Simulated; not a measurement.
**Perturbing Li₅SbO₅**

Base: a structure deposited in the COD, its atoms then relaxed with r2SCAN in this cell.

```yaml
crystal:
  lattice:
    - [4.86200, -1.99200, 0.00000]
    - [4.86200, 1.99200, 0.00000]
    - [-1.88951, 0.00000, 5.47513]
  atoms:
    - { symbol: Li, position: [0.31012, 0.31012, 0.14056] }
    - { symbol: Li, position: [0.68988, 0.68988, 0.85944] }
    - { symbol: Li, position: [0.00000, 0.00000, 0.50000] }
    - { symbol: Li, position: [0.28590, 0.28590, 0.65521] }
    - { symbol: Li, position: [0.71410, 0.71410, 0.34479] }
    - { symbol: Sb, position: [0.00000, 0.00000, 0.00000] }
    - { symbol: O, position: [0.14400, 0.14400, 0.82623] }
    - { symbol: O, position: [0.85600, 0.85600, 0.17377] }
    - { symbol: O, position: [0.15699, 0.15699, 0.31757] }
    - { symbol: O, position: [0.84301, 0.84301, 0.68243] }
    - { symbol: O, position: [0.50000, 0.50000, 0.00000] }
```

Sites (sets of like atoms) are named by element and the number of their first atom in this list.

The numbers come from a DFT calculation (r2SCAN, plane waves and PAW, scalar-relativistic, 500 eV cutoff, Γ-centred 6×6×4 k-points, Fermi–Dirac smearing 0.02 eV).

Problem. Variant: z stretched by 3 %, ions at fixed fractional positions. What happens to the gradients (10²¹ V/m²)?

Solution. 

| site | atoms | V_zz base | η base | V_zz variant | η variant |
| --- | --- | --- | --- | --- | --- |
| Li1 | 1, 2 | -0.14 | 0.71 | -0.15 | 0.77 |
| Li3 | 3 | 0.46 | 0.44 | 0.45 | 0.33 |
| Li4 | 4, 5 | -0.13 | 0.65 | -0.16 | 0.42 |
| Sb | 6 | 15.12 | 0.15 | 12.60 | 0.22 |
| O7 | 7, 8 | 7.49 | 0.13 | 8.04 | 0.05 |
| O9 | 9, 10 | 7.86 | 0.04 | 8.40 | 0.05 |
| O11 | 11 | 10.93 | 0.10 | 11.51 | 0.11 |

The largest change of V_zz is on Sb, from 15.12 to 12.60. In per cent, |V_zz| changes by -17 on Sb, +5 to +7 on O (all sites that start above 0.5). Where |V_zz| stays above 0.1 and the axes keep their order, η moves most on Li4, from 0.65 to 0.42. On Sb V_xx and V_yy change places (or their axes turn by over 50°), so the two values of η hide a larger change.

Without spin–orbit coupling (the program notes it for Sb) the gradients can shift by some per cent, and by up to a factor of two, as the program warns. With these PAW files V_zz is typically within 2 to 3 % of all-electron values, but misses above 10 % occur on Li, Sb.
For the variant: The atoms aren't relaxed in the changed cell (largest force 0.5 eV/Å).

Of two timed runs behind this (inputs of 11 atoms), the shorter took 19 s of wall time and the longer 57 s, on one thread of Intel Xeon 6975P-C (Granite Rapids). Launch command: `dft run input.yaml --threads 1 --pin off --max-ram 3072MiB --backend cpu --events-out ev --progress --plain --runs-dir out`. The hosts were shared with other jobs. The program was a development build.
